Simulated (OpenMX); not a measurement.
# InTe (Fm-3m) in OpenMX: settings compared

The runs below take InTe through density of states, with PBE, LDA.

All numbers are computed with OpenMX 3.8.5; they aren't measurements. Logs are shortened: lines on timing, memory, paths and dates and some standing lists are left out, and cuts for length are marked.

### Step 1. Starting point

It takes space group Fm-3m (No. 225, cubic). Conventional cell: a = 6.160 Å, b = 6.160 Å, c = 6.160 Å, α = 90.00°, β = 90.00°, γ = 90.00°. Around Te (site symmetry m-3m) lie 6 In at 3.08 Å. In (site symmetry m-3m) is surrounded by 6 Te at 3.08 Å.

### Step 2. Density of states, PBE, non-collinear spin, ferromagnetic start, spin-orbit coupling

Input file InTe.dat:

```
System.CurrrentDirectory             ./
System.Name                          InTe
DATA.PATH                            ./DFT_DATA13
level.of.stdout                      1
level.of.fileout                     0
Species.Number                       2
<Definition.of.Atomic.Species
  Te  Te7.0-s3p3d2f1         Te_PBE13
  In  In7.0-s3p2d2f1         In_PBE13
Definition.of.Atomic.Species>

Atoms.Number                         2
Atoms.SpeciesAndCoordinates.Unit     AU
<Atoms.SpeciesAndCoordinates
    1  Te    5.8203564638    5.8203564638    5.8203564638   8.250  7.750     0.00    0.00    0.00    0.00  0  off
    2  In    0.0000000000    0.0000000000    0.0000000000   6.500  6.500     0.00    0.00    0.00    0.00  0  off
Atoms.SpeciesAndCoordinates>

Atoms.UnitVectors.Unit               AU
<Atoms.UnitVectors
     0.0000000000    5.8203564638    5.8203564638
     5.8203564638    0.0000000000    5.8203564638
     5.8203564638    5.8203564638    0.0000000000
Atoms.UnitVectors>

scf.XcType                           GGA-PBE
scf.SpinPolarization                 nc
scf.SpinOrbit.Coupling               on
scf.ElectronicTemperature            580.226
scf.energycutoff                     500.0
scf.maxIter                          100
scf.EigenvalueSolver                 band
scf.Kgrid                            7 7 7
scf.Mixing.Type                      rmm-diisk
scf.Init.Mixing.Weight               0.05
scf.Min.Mixing.Weight                0.001
scf.Max.Mixing.Weight                0.3
scf.Mixing.History                   25
scf.Mixing.StartPulay                8
scf.criterion                        1.0e-7
MD.Type                              nomd
Dos.fileout                          on
Dos.Erange                           -10.0 10.0
Dos.Kgrid                            9 9 9
```

Input file dos.in:

```
2
0.2
1
```

Input file pdos.in:

```
2
0.2
2
1 2
```

Potentials or basis: OpenMX 2013 PBE set, Te7.0-s3p3d2f1, In7.0-s3p2d2f1, grid cutoff 500 Ry.

Command:

```bash
openmx InTe.dat -nt 1 > InTe.std
DosMain InTe.Dos.val InTe.Dos.vec < dos.in
DosMain InTe.Dos.val InTe.Dos.vec < pdos.in
```

InTe.out:

```text
Required cutoff energy (Ryd) for 3D-grids = 500.0000
      Used cutoff energy (Ryd) for 3D-grids = 503.4361, 503.4361, 503.4361
  Num. of grids of a-, b-, and c-axes = 48, 48, 48

  Num.Grid1.    48
  Num.Grid2.    48
  Num.Grid3.    48

  Cell_Volume =    394.347186143765 (Bohr^3)
  GridVol     =      0.003565784018 (Bohr^3)
  Cell vectors (bohr) of the grid cell (gtv)
    gtv_a =  0.000000000000,  0.121257426329,  0.121257426329
    gtv_b =  0.121257426329,  0.000000000000,  0.121257426329
    gtv_c =  0.121257426329,  0.121257426329,  0.000000000000
    |gtv_a| =  0.171483896853
    |gtv_b| =  0.171483896853
    |gtv_c| =  0.171483896853

***********************************************************

***********************************************************
                  SCF history at MD= 1
***********************************************************

   SCF=   1  NormRD=  1.000000000000  Uele= -24.467191971199
   SCF=   2  NormRD=  1.338837246547  Uele= -24.484991249444
   SCF=   3  NormRD=  1.313973371433  Uele= -24.490744652808
   SCF=   4  NormRD=  0.916277747897  Uele= -24.585218852185
   SCF=   5  NormRD=  0.654890942226  Uele= -24.643875233882
   SCF=   6  NormRD=  0.472118277987  Uele= -24.680173798324
   SCF=   7  NormRD=  0.341636118274  Uele= -24.702583499012
   SCF=   8  NormRD=  0.141441559716  Uele= -24.716419184891
   SCF=   9  NormRD=  0.017772288398  Uele= -24.742419364414
   SCF=  10  NormRD=  0.010371964856  Uele= -24.740209953058
   SCF=  11  NormRD=  0.003244803258  Uele= -24.738767221698
   SCF=  12  NormRD=  0.001679390551  Uele= -24.738849828369
   SCF=  13  NormRD=  0.000789139229  Uele= -24.739047586937
   SCF=  14  NormRD=  0.000293073135  Uele= -24.738963402369
   SCF=  15  NormRD=  0.000127626794  Uele= -24.738958587675
   SCF=  16  NormRD=  0.000046048541  Uele= -24.738958984518
   SCF=  17  NormRD=  0.000012201456  Uele= -24.738958739106
   SCF=  18  NormRD=  0.000001841037  Uele= -24.738958761539

***********************************************************
        Total energy (Hartree) at MD = 1
***********************************************************

  Uele.        -24.738958761539

  Ukin.        108.199273900724
  UH0.       -1313.595594689626
  UH1.           0.003401286129
  Una.         -84.711430188201
  Unl.         -23.261420077998
  Uxc0.        -12.679672509852
  Uxc1.        -12.679672073362
  Ucore.      1182.371466678179
  Uhub.          0.000000000000
  Ucs.           0.000000000000
  Uzs.           0.000000000000
  Uzo.           0.000000000000
  Uef.           0.000000000000
  UvdW           0.000000000000
  Utot.       -156.353647674007

  Note:
[... 19 lines left out ...]
  (see also PRB 72, 045121(2005) for the energy contributions)

  Chemical potential (Hartree)      -0.138463924673

***********************************************************
           Eigenvalues (Hartree) of SCF KS-eq.
***********************************************************

   Chemical Potential (Hatree) =  -0.13846392467320
   Number of States            =  28.99999999999990
   Eigenvalues

   kloop=0
   k1=  -0.42857 k2=  -0.42857 k3=  -0.42857

    1   -1.52949281703102
    2   -1.52949281257132
    3   -1.52948921138970
    4   -1.52948920691232
    5   -1.47625241281103
    6   -1.47625240841263
[... 81 lines left out ...]
   41    0.22931718421031
   42    0.22931739248518
   [... 68 higher levels ...]

[... 143 lines left out ...]
  dxy         1    0.023292868  0.023290548   0.046583416   0.000002320    88.1359  225.0001
  dxz         1    0.023292543  0.023290902   0.046583446   0.000001641    87.3755   90.0004
  dyz         1    0.023292543  0.023290902   0.046583446   0.000001641    87.3765   -0.0003
   sum over m      0.169154500  0.169147895   0.338302395   0.000006605
   sum over m+mul  5.168538151  5.168529747  10.337067898   0.000008404
  f5z^2-3r^2  0    0.009386219  0.009385596   0.018771816   0.000000623    87.1999  225.0002
  f5xz^2-xr^2 0    0.007515782  0.007512967   0.015028749   0.000002815    89.6002  148.0733
  f5yz^2-yr^2 0    0.007515782  0.007512967   0.015028749   0.000002815    89.6002  -58.0733
  fzx^2-zy^2  0    0.006393258  0.006389622   0.012782880   0.000003637    89.7926  225.0001
  fxyz        0    0.001772479  0.001772474   0.003544954   0.000000005     0.0073   92.2752
  fx^3-3*xy^2 0    0.008265783  0.008260180   0.016525963   0.000005603    89.7548  -15.4116
  f3yx^2-y^3  0    0.008265783  0.008260180   0.016525963   0.000005603    89.7547  105.4116
   sum over m      0.049115087  0.049093986   0.098209073   0.000021101
   sum over m+mul  0.049115087  0.049093986   0.098209073   0.000021101

    2   In          Up spin      Down spin     Sum           Diff           Angles(Deg)
            multiple
  s           0    0.791053112  0.791052505   1.582105617   0.000000607     0.0160  170.2439
   sum over m      0.791053112  0.791052505   1.582105617   0.000000607
  s           1    0.002088055  0.002088013   0.004176068   0.000000042     0.0110  193.1967
   sum over m      0.002088055  0.002088013   0.004176068   0.000000042
  s           2    0.001572608  0.001572601   0.003145209   0.000000006     0.0181  217.0715
   sum over m      0.001572608  0.001572601   0.003145209   0.000000006
   sum over m+mul  0.794713775  0.794713119   1.589426894   0.000000655
  px          0    0.229316457  0.229306966   0.458623424   0.000009491    88.6156  179.9996
  py          0    0.229316457  0.229306966   0.458623424   0.000009491    88.6147  269.9995
  pz          0    0.229318418  0.229304998   0.458623416   0.000013420    89.0332   45.0003
   sum over m      0.687951333  0.687918931   1.375870263   0.000032402
  px          1   -0.014234371 -0.014234935  -0.028469306   0.000000564    88.7843  180.0003
  py          1   -0.014234371 -0.014234935  -0.028469306   0.000000564    88.7838  269.9999
  pz          1   -0.014234219 -0.014235017  -0.028469236   0.000000798    89.1396   44.9997
   sum over m     -0.042702961 -0.042704887  -0.085407848   0.000001927
   sum over m+mul  0.645248372  0.645214043   1.290462415   0.000034329
  d3z^2-r^2   0    0.996692164  0.996691839   1.993384003   0.000000324    90.2122   45.0001
  dx^2-y^2    0    0.996692156  0.996691832   1.993383987   0.000000324    90.2189  224.9999
  dxy         0    0.997842356  0.997842232   1.995684588   0.000000124    91.2595  224.9994
  dxz         0    0.997842348  0.997842260   1.995684608   0.000000088    91.7649   90.0001
  dyz         0    0.997842348  0.997842260   1.995684608   0.000000088    91.7634    0.0001
   sum over m      4.986911371  4.986910423   9.973821794   0.000000948
  d3z^2-r^2   1    0.051485060  0.051481972   0.102967032   0.000003088    89.8506   45.0000
  dx^2-y^2    1    0.051485216  0.051482128   0.102967345   0.000003088    89.8232  225.0000
  dxy         1    0.019970092  0.019966527   0.039936619   0.000003565    89.7700  224.9998
  dxz         1    0.019969575  0.019967054   0.039936629   0.000002521    89.6809   90.0002
  dyz         1    0.019969575  0.019967054   0.039936629   0.000002521    89.6801   -0.0001
   sum over m      0.162879518  0.162864736   0.325744254   0.000014782
   sum over m+mul  5.149790889  5.149775159  10.299566048   0.000015729
  f5z^2-3r^2  0    0.025665414  0.025661074   0.051326488   0.000004340    90.0441   44.9999
  f5xz^2-xr^2 0    0.020410235  0.020407728   0.040817962   0.000002507    89.9292  176.4520
  f5yz^2-yr^2 0    0.020410235  0.020407728   0.040817962   0.000002507    89.9293  -86.4519
  fzx^2-zy^2  0    0.017260853  0.017251757   0.034512611   0.000009096    89.9574   45.0000
  fxyz        0   -0.000517634 -0.000517642  -0.001035275   0.000000008     0.0085  197.2663
  fx^3-3*xy^2 0    0.022514154  0.022507154   0.045021307   0.000007000    89.9937  181.2701
  f3yx^2-y^3  0    0.022514154  0.022507154   0.045021307   0.000007000    89.9937  268.7299
   sum over m      0.128257411  0.128224953   0.256482363   0.000032458
   sum over m+mul  0.128257411  0.128224953   0.256482363   0.000032458

***********************************************************
                     Orbital moments
***********************************************************

   Total Orbital Moment (muB)   0.000000029   Angles  (Deg)  0.131276083  241.763840120

          Orbital moment (muB)   theta (Deg)  phi (Deg)
    1   Te   0.00000             0.05394  233.84142
    2   In   0.00000           179.98299   20.01142

  Decomposed Orbital Moments

    1   Te         Orbital Moment(muB)    Angles (Deg)
            multiple
  s           0    0.000000000           90.0000    0.0000
   sum over m      0.000000000           90.0000    0.0000
  s           1    0.000000000           90.0000    0.0000
   sum over m      0.000000000           90.0000    0.0000
  s           2    0.000000000           90.0000    0.0000
   sum over m      0.000000000           90.0000    0.0000
  px          0    0.000000034            0.0545  -90.0000
  py          0    0.000000034            0.0419  180.0000
  pz          0    0.000000000           90.0000  232.4399
   sum over m      0.000000069            0.0688  232.4400
  px          1    0.000000005            0.0647  270.0000
  py          1    0.000000005            0.0539  180.0000
  pz          1    0.000000000           90.0000  230.2014
   sum over m      0.000000009            0.0842  230.2015
  px          2    0.000000001            0.2799  -90.0000
  py          2    0.000000001            0.2649  180.0000
  pz          2    0.000000000           90.0000  226.5787
   sum over m      0.000000002            0.3854  226.5786
  d3z^2-r^2   0    0.000000000           90.0023   96.3881
  dx^2-y^2    0    0.000000000            0.0267  199.6229
  dxy         0    0.000000000            0.0185  183.7616
  dxz         0    0.000000000          175.8860  136.7439
  dyz         0    0.000000000          175.4238  182.4650
   sum over m      0.000000000            0.0496  160.8960
  d3z^2-r^2   1    0.000000000           90.0000  224.7626
  dx^2-y^2    1    0.000000004            0.1146  225.9939
  dxy         1    0.000000004            0.1407   43.5358
  dxz         1    0.000000003          179.4921  -73.4904
  dyz         1    0.000000003          179.4950  164.2442
   sum over m      0.000000002            1.1784  225.6702
  f5z^2-3r^2  0    0.000000000           90.0000   44.1709
  f5xz^2-xr^2 0    0.000000000            5.5361  107.2007
  f5yz^2-yr^2 0    0.000000000            5.5076  -16.9046
  fzx^2-zy^2  0    0.000000001          177.5028   45.4920
  fxyz        0    0.000000001          179.4808  224.6485
  fx^3-3*xy^2 0    0.000000002            0.2021   65.0171
  f3yx^2-y^3  0    0.000000002            0.1966   24.6352
   sum over m      0.000000003            1.6223   45.3286

    2   In         Orbital Moment(muB)    Angles (Deg)
            multiple
  s           0    0.000000000           90.0000    0.0000
   sum over m      0.000000000           90.0000    0.0000
  s           1    0.000000000           90.0000    0.0000
   sum over m      0.000000000           90.0000    0.0000
  s           2    0.000000000           90.0000    0.0000
   sum over m      0.000000000           90.0000    0.0000
  px          0    0.000000022          179.9800   90.0000
  py          0    0.000000022          179.9635    0.0000
  pz          0    0.000000000           90.0000   27.3850
   sum over m      0.000000044          179.9603   28.0674
  px          1    0.000000000            0.1846  270.0000
  py          1    0.000000000            0.2257  180.0000
  pz          1    0.000000000           89.9999   82.4776
   sum over m      0.000000001            0.1397  216.8873
  d3z^2-r^2   0    0.000000000           90.0000  235.3841
  dx^2-y^2    0    0.000000000          179.9663   50.0891
  dxy         0    0.000000001          179.9095  228.9258
  dxz         0    0.000000000          179.7813  253.9366
  dyz         0    0.000000000          179.8232  198.8401
   sum over m      0.000000002          179.8743  230.4948
  d3z^2-r^2   1    0.000000000           89.9999   53.8357
  dx^2-y^2    1    0.000000011          179.9983  247.0504
  dxy         1    0.000000011          179.9373  224.2267
  dxz         1    0.000000002            0.3037  168.6717
  dyz         1    0.000000002            0.2983  -80.1550
   sum over m      0.000000019          179.9362  223.5419
  f5z^2-3r^2  0    0.000000000           90.0000   48.0370
  f5xz^2-xr^2 0    0.000000001            0.6285   98.9295
  f5yz^2-yr^2 0    0.000000001            0.5856   -7.9926
  fzx^2-zy^2  0    0.000000000            6.8348  225.2868
  fxyz        0    0.000000000            0.3286   68.8297
  fx^3-3*xy^2 0    0.000000003            0.1630  -75.6572
  f3yx^2-y^3  0    0.000000003            0.1636  166.6466
   sum over m      0.000000008            0.0808   52.4463

***********************************************************
       xyz-coordinates (Ang) and forces (Hartree/Bohr)
***********************************************************

<coordinates.forces
  2
    1    Te     3.08000   3.08000   3.08000  -0.000000000036  0.000000000005  0.000000000000
    2    In     0.00000   0.00000   0.00000   0.000000000098 -0.000000000004 -0.000000000000
coordinates.forces>

***********************************************************
       Fractional coordinates of the final structure
***********************************************************

     1     Te     0.50000000000000   0.50000000000000   0.50000000000000
     2     In     0.00000000000000   0.00000000000000   0.00000000000000
```

It took 6.2 min on 1 thread of Arm Neoverse V2, shared host; peak memory 1.3 GiB.

Results:

```
Free energy            : -4254.6121 eV
Band gap on the k mesh : none (metal or under the smearing width)
Net moment             : 0.00 μB per cell
```

States per cell in windows of 1 eV (zero at the Fermi level; states under -8 eV left out):
| from (eV) | total | Te1_p | In2_p | Te1_d | In2_s | Te1_f | In2_d |
| --- | --- | --- | --- | --- | --- | --- | --- |
| -8.0 | 0.03 | 0.01 | 0.00 | 0.00 | 0.02 | 0.00 | 0.00 |
| -7.0 | 0.90 | 0.23 | 0.04 | 0.02 | 0.53 | 0.01 | 0.03 |
| -6.0 | 0.92 | 0.26 | 0.09 | 0.03 | 0.44 | 0.01 | 0.02 |
| -5.0 | 0.71 | 0.30 | 0.19 | 0.03 | 0.12 | 0.00 | 0.02 |
| -4.0 | 1.34 | 0.70 | 0.37 | 0.06 | 0.08 | 0.02 | 0.06 |
| -3.0 | 1.42 | 0.85 | 0.28 | 0.05 | 0.06 | 0.02 | 0.08 |
| -2.0 | 1.09 | 0.69 | 0.14 | 0.05 | 0.07 | 0.01 | 0.08 |
| -1.0 | 0.55 | 0.22 | 0.09 | 0.07 | 0.13 | 0.01 | 0.02 |
| 0.0 | 0.90 | 0.35 | 0.15 | 0.11 | 0.21 | 0.03 | 0.03 |
| 1.0 | 0.37 | 0.07 | 0.14 | 0.07 | 0.04 | 0.01 | 0.01 |
| 2.0 | 1.33 | 0.10 | 0.71 | 0.36 | 0.02 | 0.06 | 0.02 |
| 3.0 | 1.54 | 0.21 | 0.51 | 0.54 | 0.04 | 0.08 | 0.10 |
| 4.0 | 1.53 | 0.23 | 0.40 | 0.57 | 0.03 | 0.10 | 0.11 |
| 5.0 | 1.45 | 0.25 | 0.44 | 0.41 | 0.03 | 0.14 | 0.08 |
| 6.0 | 1.46 | 0.15 | 0.38 | 0.42 | 0.01 | 0.27 | 0.12 |
| 7.0 | 1.11 | 0.12 | 0.26 | 0.31 | 0.00 | 0.22 | 0.10 |

Caveat: total energies with and without spin-orbit coupling shouldn't be compared in this program; the basis of atomic orbitals isn't converged, which shifts pressures, moduli and gaps.

(Part 1 of 2 ends here.)
